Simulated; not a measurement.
A plane-wave DFT run (scalar-relativistic PAW potentials unless the input names others): input and command.

```yaml
crystal:
  lattice:
    - [8.6425817921, 0.0, 0.0]
    - [-2.160645448, 3.7423476931, 0.0]
    - [0.0, 0.0, 22.9387182941]
  atoms:
    - { symbol: Sb, position: [0.5, 0.0, 0.3269581109] }
    - { symbol: Sb, position: [0.0, 0.0, 0.3269581109] }
    - { symbol: Ga, position: [0.1666666667, 0.6666666667, 0.365411864] }
    - { symbol: Ga, position: [0.6666666667, 0.6666666667, 0.365411864] }
    - { symbol: Sb, position: [0.6664340942, 0.6662621432, 0.4839207887] }
    - { symbol: Sb, position: [0.1708808111, 0.6706697549, 0.4830381888] }
    - { symbol: Ga, position: [0.3327135673, 0.332476482, 0.5230206506] }
    - { symbol: Ga, position: [0.8377145527, 0.3375613996, 0.5189637275] }
    - { symbol: Sb, position: [0.8529505974, 0.3523745578, 0.6377024542] }
    - { symbol: Sb, position: [0.3113112134, 0.3107611054, 0.6420856909] }
    - { symbol: Ga, position: [0.5076366839, 0.0070414565, 0.6512855744] }
    - { symbol: Ga, position: [-0.0184926466, -0.0189644055, 0.6919809549] }
basis:
  ecutwfc: 420
kpoints:
  mp_grid: { grid: [5, 9, 1] }
hamiltonian:
  xc: pbesol
  pseudopotentials: { kind: nc }
scf:
  occupations: { method: gaussian, width: 0.1 }
  max_iter: 100
output:
  forces: true
  eigenvalues: true
efield:
  axis: 3
  dipole_correction: true
  ramp_width: 0.04
magnetization:
  spin_polarized: true
  spin_orbit: true
```

```bash
dft run input.yaml --threads 4 --pin off --max-ram 10240MiB --backend cpu --events-out ev --progress --plain --runs-dir out
```

Task: What will the program do with this input?

Result: The program refuses it, because of spin-orbit coupling on scalar files and without noncollinear: true (magnetization: not typed → {"spin_polarized": true, "spin_orbit": true}; hamiltonian.pseudopotentials: not typed → {"kind": "nc"}). Without those keys it is accepted.

Abridged log:
```
Error: 2 input errors — fix all and re-run
  1. inconsistent input (magnetization.spin_orbit, magnetization.noncollinear): true requires noncollinear: true — spin–orbit coupling acts on 2-spinor wavefunctions; set both flags
  2. inconsistent input (magnetization.spin_orbit, hamiltonian.pseudopotentials.kind): true requires a fully-relativistic hamiltonian.pseudopotentials.kind (nc_fr or paw_fr), or kind: all_electron without datasets and paw, which then solves Dirac's equation on LAPW. paw_fr resolves this project's PAW files (source: dft) by j as it reads them
```